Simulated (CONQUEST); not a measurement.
# Ti4Ag3 in CONQUEST: settings compared

The runs below take Ti4Ag3 through density of states, with LDA-GTH, PBEint.

Everything below comes from runs of CONQUEST 1.3. Logs are shortened: lines on timing, memory, paths and dates and some standing lists are left out, and cuts for length are marked.

### 1 The cell of the first run

The cell holds a slab with vacuum, 7 atoms: a = 2.902 Å, b = 2.902 Å, c = 27.231 Å, α = 90.00°, β = 90.00°, γ = 90.00°.

### 2 Density of states, LDA-GTH (the (0 0 1) slab of TiAg, cut from the database cell, not relaxed)

The input, Conquest_input:

```
IO.Title Ti4Ag3
IO.Coordinates coords.dat
IO.FractionalAtomicCoords T
IO.Iprint 2
IO.Iprint_init 1
General.NumberOfSpecies 2
General.PseudopotentialType hamann
General.FunctionalType 2
General.DifferentFunctional T
AtomMove.TypeOfRun static
AtomMove.FullStress T
Grid.GridCutoff 100
DM.SolutionMethod diagon
Diag.MPMesh T
Diag.GammaCentred T
Diag.MPMeshX 8
Diag.MPMeshY 8
Diag.MPMeshZ 1
Diag.kT 0.00183747
minE.SCTolerance 1e-6
SC.MaxIters 100
IO.AtomChargeOutput T
SC.KerkerPreCondition T
SC.KerkerFactor 0.3
SC.LinearMixingFactor 0.3
IO.writeDOS T
IO.write_proj_DOS T
%block ChemicalSpeciesLabel
1 47.880 Ti
2 107.870 Ag
%endblock
```

The input, coords.dat:

```
    5.4839852137     0.0000000000     0.0000000000
    0.0000000000     5.4839852137     0.0000000000
    0.0000000000     0.0000000000    51.4591320997
7
  0.5000000000   0.5000000000   0.7245786050 1 T T T
  0.0000000000   0.0000000000   0.6497190700 2 T T T
  0.5000000000   0.5000000000   0.5748595350 1 T T T
  0.0000000000   0.0000000000   0.5000000000 2 T T T
  0.5000000000   0.5000000000   0.4251404650 1 T T T
  0.0000000000   0.0000000000   0.3502809300 2 T T T
  0.5000000000   0.5000000000   0.2754213950 1 T T T
```

The input, Conquest_input (lines added for PostProcessCQ):

```
Process.Job pdos
Process.min_DOS_E -0.6318
Process.max_DOS_E 0.1682
Process.sigma_DOS 0.005
Process.n_DOS 301
Process.pDOS_l_resolved T
```

Potentials or basis: PseudoDojo NC LDA, SZP, grid cutoff 100 Ha.

Started as:

```console
$ Conquest
$ PostProcessCQ   # after the lines are added to Conquest_input
```

The program printed:

```text
Simulation cell dimensions:     5.4840 a0 x     5.4840 a0 x    51.4591 a0

      Atomic coordinates (a0)
         Atom         X         Y         Z  Species
            1    2.7420    2.7420   37.2862        1
            2    0.0000    0.0000   33.4340        2
            3    2.7420    2.7420   29.5818        1
            4    0.0000    0.0000   25.7296        2
            5    2.7420    2.7420   21.8774        1
            6    0.0000    0.0000   18.0252        2
            7    2.7420    2.7420   14.1729        1

         Monkhorst-Pack mesh:   8 x   8 x   1 gamma-centred
        This calculation includes non-local pseudopotentials,
         with a maximum core radius of      8.12936695

    Job title: Ti4Ag3
    Job to be run: static calculation

[... 5 lines left out ...]
      Using Fermi-Dirac smearing

    Integration grid size:     32 x   32 x  240

    Integration grid spacing:  0.171 a0 x 0.171 a0 x 0.214 a0

    Number of species:  2
    --------------------------------------------------------
    |   #  mass (au)  Charge (e)  SF Rad (a0)  NSF  Label  |
    --------------------------------------------------------
    |   1     47.880      12.000        8.362   13  Ti     |
    |   2    107.870      19.000        7.504   13  Ag     |
    --------------------------------------------------------
          SCF tolerance:                 0.00000100
          SCF iterations:               100

    The functional used will be LDA GTH96

           radial cut-off to be used is taken to be max PAO cut-off radius for this species:    8.129367

           greatest ang. mom. for making density from PAOs:  2

           radial cut-off to be used is taken to be max PAO cut-off radius for this species:    7.246516

           greatest ang. mom. for making density from PAOs:  2
    Minimum blocs/proc is     3840. Maximum blocs/proc is     3840
    set_atom_dens: In set_atomic_density, electrons :     105.000000000000
 matrix_size & matrix_size_padH =           91          91

    Screened ion int: energy:    -568.129997913732 Ha

    new_SC_potl: Starting.  Tolerance:  0.10000E-05

    PulayMixSC: Starting Pulay mixing, A_up =  0.300 A_dn =  0.300
    PulayMixSC: Spin non-polarised calculation.
    PulayMixSC: with Kerker preconditioning, q0 =  0.300
          Harris-Foulkes Energy            :      -702.295572907860560 Ha
          GroundState Energy (E-(1/2)TS)   :      -702.297294401228442 Ha
          Free Energy (E-TS)               :      -702.299015894596323 Ha
          DFT Total Energy                 :      -701.403114936417751 Ha
          Total number of electrons        :       104.999999999994159
    PulayMixSC: Pulay iteration     1 residual:              0.30174E-02
          Harris-Foulkes Energy            :      -702.215225523769959 Ha
          GroundState Energy (E-(1/2)TS)   :      -702.217372811189193 Ha
          Free Energy (E-TS)               :      -702.219520098608427 Ha
          DFT Total Energy                 :      -702.014383968212314 Ha
          Total number of electrons        :       105.000024333757793
    PulayMixSC: Pulay iteration     2 residual:              0.16779E-02
          Harris-Foulkes Energy            :      -702.176850388869525 Ha
          GroundState Energy (E-(1/2)TS)   :      -702.179128116597440 Ha
          Free Energy (E-TS)               :      -702.181405844325354 Ha
          DFT Total Energy                 :      -702.018186936523421 Ha
          Total number of electrons        :       105.000056163762181
    PulayMixSC: Pulay iteration     3 residual:              0.90373E-03
          Harris-Foulkes Energy            :      -702.162430026550169 Ha
          GroundState Energy (E-(1/2)TS)   :      -702.164742498526493 Ha
          Free Energy (E-TS)               :      -702.167054970502932 Ha
          DFT Total Energy                 :      -702.102627551300998 Ha
          Total number of electrons        :       105.000079305981842
    PulayMixSC: Pulay iteration     4 residual:              0.55908E-03
          Harris-Foulkes Energy            :      -702.155426318569653 Ha
          GroundState Energy (E-(1/2)TS)   :      -702.157845201436430 Ha
          Free Energy (E-TS)               :      -702.160264084303321 Ha
          DFT Total Energy                 :      -702.059530076720193 Ha
          Total number of electrons        :       105.000099000319594
    PulayMixSC: Pulay iteration     5 residual:              0.36293E-03
          Harris-Foulkes Energy            :      -702.153060913403465 Ha
          GroundState Energy (E-(1/2)TS)   :      -702.155370663639928 Ha
          Free Energy (E-TS)               :      -702.157680413876506 Ha
          DFT Total Energy                 :      -702.135589716211371 Ha
          Total number of electrons        :       105.000097171514369
    PulayMixSC: Pulay iteration     6 residual:              0.27171E-03
          Harris-Foulkes Energy            :      -702.152159710627302 Ha
          GroundState Energy (E-(1/2)TS)   :      -702.154544901231247 Ha
          Free Energy (E-TS)               :      -702.156930091835193 Ha
          DFT Total Energy                 :      -702.116885121249993 Ha
          Total number of electrons        :       105.000096859984950
    PulayMixSC: Pulay iteration     7 residual:              0.15908E-03
          Harris-Foulkes Energy            :      -702.150760730204752 Ha
          GroundState Energy (E-(1/2)TS)   :      -702.153104265435900 Ha
          Free Energy (E-TS)               :      -702.155447800667162 Ha
          DFT Total Energy                 :      -702.134296428337166 Ha
          Total number of electrons        :       105.000091868503119
    PulayMixSC: Pulay iteration     8 residual:              0.99718E-04
          Harris-Foulkes Energy            :      -702.150514403399370 Ha
          GroundState Energy (E-(1/2)TS)   :      -702.152851472940142 Ha
          Free Energy (E-TS)               :      -702.155188542480801 Ha
          DFT Total Energy                 :      -702.135908477061321 Ha
          Total number of electrons        :       105.000093285855328
    PulayMixSC: Pulay iteration     9 residual:              0.89219E-04
          Harris-Foulkes Energy            :      -702.149955094818438 Ha
          GroundState Energy (E-(1/2)TS)   :      -702.152274764402819 Ha
          Free Energy (E-TS)               :      -702.154594433987313 Ha
          DFT Total Energy                 :      -702.140748925461594 Ha
          Total number of electrons        :       105.000096330194140
    PulayMixSC: Pulay iteration    10 residual:              0.66759E-04
          Harris-Foulkes Energy            :      -702.149788330477122 Ha
          GroundState Energy (E-(1/2)TS)   :      -702.152102025698355 Ha
          Free Energy (E-TS)               :      -702.154415720919587 Ha
          DFT Total Energy                 :      -702.142343499402159 Ha
          Total number of electrons        :       105.000096767607431
[... 51 further cycles ...]
    PulayMixSC: Pulay iteration    62 residual:              0.21731E-05
          Harris-Foulkes Energy            :      -702.148435714054813 Ha
          GroundState Energy (E-(1/2)TS)   :      -702.150745622544719 Ha
          Free Energy (E-TS)               :      -702.153055531034624 Ha
          DFT Total Energy                 :      -702.148449539582998 Ha
          Total number of electrons        :       105.000100433660677
    PulayMixSC: Pulay iteration    63 residual:              0.17857E-05
          Harris-Foulkes Energy            :      -702.148437181941972 Ha
          GroundState Energy (E-(1/2)TS)   :      -702.150747156065563 Ha
          Free Energy (E-TS)               :      -702.153057130189154 Ha
          DFT Total Energy                 :      -702.148450660164144 Ha
          Total number of electrons        :       105.000099217324774
    PulayMixSC: Pulay iteration    64 residual:              0.15275E-05
          Harris-Foulkes Energy            :      -702.148437384825911 Ha
          GroundState Energy (E-(1/2)TS)   :      -702.150747539112785 Ha
          Free Energy (E-TS)               :      -702.153057693399546 Ha
          DFT Total Energy                 :      -702.148449793802456 Ha
          Total number of electrons        :       105.000098930447038
    PulayMixSC: Pulay iteration    65 residual:              0.14544E-05
          Harris-Foulkes Energy            :      -702.148438277576247 Ha
          GroundState Energy (E-(1/2)TS)   :      -702.150748436332265 Ha
          Free Energy (E-TS)               :      -702.153058595088396 Ha
          DFT Total Energy                 :      -702.148450618839433 Ha
          Total number of electrons        :       105.000097892402522
    PulayMixSC: Pulay iteration    66 residual:              0.13513E-05
          Harris-Foulkes Energy            :      -702.148439599117182 Ha
          GroundState Energy (E-(1/2)TS)   :      -702.150749829554002 Ha
          Free Energy (E-TS)               :      -702.153060059990821 Ha
          DFT Total Energy                 :      -702.148450715971308 Ha
          Total number of electrons        :       105.000098045188068
    PulayMixSC: Pulay iteration    67 residual:              0.12400E-05
          Harris-Foulkes Energy            :      -702.148440144319920 Ha
          GroundState Energy (E-(1/2)TS)   :      -702.150750418268444 Ha
          Free Energy (E-TS)               :      -702.153060692216968 Ha
          DFT Total Energy                 :      -702.148450485662465 Ha
          Total number of electrons        :       105.000098248693973
    PulayMixSC: Pulay iteration    68 residual:              0.11911E-05
          Harris-Foulkes Energy            :      -702.148441150048939 Ha
          GroundState Energy (E-(1/2)TS)   :      -702.150751452021154 Ha
          Free Energy (E-TS)               :      -702.153061753993370 Ha
          DFT Total Energy                 :      -702.148450790670154 Ha
          Total number of electrons        :       105.000098375945115
    PulayMixSC: Pulay iteration    69 residual:              0.11300E-05
          Harris-Foulkes Energy            :      -702.148441921426979 Ha
          GroundState Energy (E-(1/2)TS)   :      -702.150752312058671 Ha
          Free Energy (E-TS)               :      -702.153062702690363 Ha
          DFT Total Energy                 :      -702.148450379026372 Ha
          Total number of electrons        :       105.000098861559735
    PulayMixSC: Pulay iteration    70 residual:              0.10510E-05
          Harris-Foulkes Energy            :      -702.148443299465271 Ha
          GroundState Energy (E-(1/2)TS)   :      -702.150753763662919 Ha
          Free Energy (E-TS)               :      -702.153064227860568 Ha
          DFT Total Energy                 :      -702.148451032484104 Ha
          Total number of electrons        :       105.000097290650629
    PulayMixSC: Pulay iteration    71 residual:              0.97852E-06
    PulayMixSC: Reached SCF tolerance of  0.97852E-06 after     71 iterations
      | Number of electrons      =       105.000097
      |* band energy as 2Tr[K.H] =      -129.227415285112841 Ha
      |  screened ion-ion energy =      -568.129997913732041 Ha
      |  Ha correction           =         2.021109059204967 Ha
      |  XC correction           =        -6.812303288426508 Ha
      | GS Energy as E-(1/2)TS   =      -702.150753763662919 Ha
      | Free Energy as E-TS      =      -702.153064227860568 Ha
      |* Harris-Foulkes energy   =      -702.148443299465271 Ha
      |* DFT total energy        =      -702.148451032484104 Ha
      |  estimated accuracy      =         0.000007733018833 Ha
    get_E_and_F: Change in energy during last step of electronic optimisation: -0.13780E-05

    BIBLIOGRAPHY: Please consider citing the following references in the conquest.bib file

    CONQUEST:         Bowler2002pt, Miyazaki2004, Nakata2020
    Basis:            Bowler2019
    DM:               Bowler:2006xr
    Pseudopotentials: Hamann2013, Bowler2019

    Warnings written to file Conquest_warnings; please check
```

Run time: 14 min. Hardware: 1 thread of AMD EPYC (Zen 3), shared host; peak memory 0.96 GiB.

What came out:

- Free energy: -19106.5582 eV
- Band gap on the k mesh: none (metal or under the smearing width)
- Mulliken charges: Ti +0.18, +0.38; Ag -0.37, -0.38 e

States per cell in windows of 1 eV (zero at the Fermi level; states under -8 eV left out):
| from (eV) | total | Ti_d | Ag_d | Ti_p | Ag_p | Ti_s | Ag_s |
| --- | --- | --- | --- | --- | --- | --- | --- |
| -8.0 | 0.07 | 0.00 | 0.00 | 0.00 | 0.00 | 0.02 | 0.04 |
| -7.0 | 3.73 | 0.10 | 2.68 | 0.05 | 0.05 | 0.25 | 0.59 |
| -6.0 | 16.88 | 0.57 | 14.70 | 0.28 | 0.24 | 0.52 | 0.56 |
| -5.0 | 10.90 | 0.32 | 9.67 | 0.18 | 0.13 | 0.13 | 0.47 |
| -4.0 | 1.97 | 0.16 | 0.92 | 0.10 | 0.26 | 0.24 | 0.29 |
| -3.0 | 2.02 | 0.42 | 0.26 | 0.23 | 0.40 | 0.38 | 0.32 |
| -2.0 | 4.47 | 2.11 | 0.41 | 0.55 | 0.62 | 0.46 | 0.33 |
| -1.0 | 8.71 | 6.52 | 0.28 | 0.76 | 0.74 | 0.29 | 0.12 |
| 0.0 | 10.09 | 8.01 | 0.34 | 0.95 | 0.58 | 0.14 | 0.06 |
| 1.0 | 13.37 | 11.96 | 0.27 | 0.52 | 0.27 | 0.32 | 0.03 |
| 2.0 | 6.71 | 5.31 | 0.13 | 0.73 | 0.27 | 0.21 | 0.06 |
| 3.0 | 2.79 | 1.36 | 0.06 | 0.79 | 0.41 | 0.11 | 0.07 |
| 4.0 | 2.00 | 0.78 | 0.03 | 0.60 | 0.43 | 0.10 | 0.06 |
| 5.0 | 2.65 | 0.72 | 0.03 | 0.85 | 0.38 | 0.45 | 0.22 |
| 6.0 | 2.18 | 0.38 | 0.03 | 0.71 | 0.39 | 0.20 | 0.47 |
| 7.0 | 2.11 | 0.26 | 0.03 | 0.67 | 0.46 | 0.32 | 0.38 |

Caveat: the atomic basis is small; Mulliken charges move with the basis; the basis of atomic orbitals isn't converged, which shifts pressures, moduli and gaps.

(Continued in part 2 of 2.)
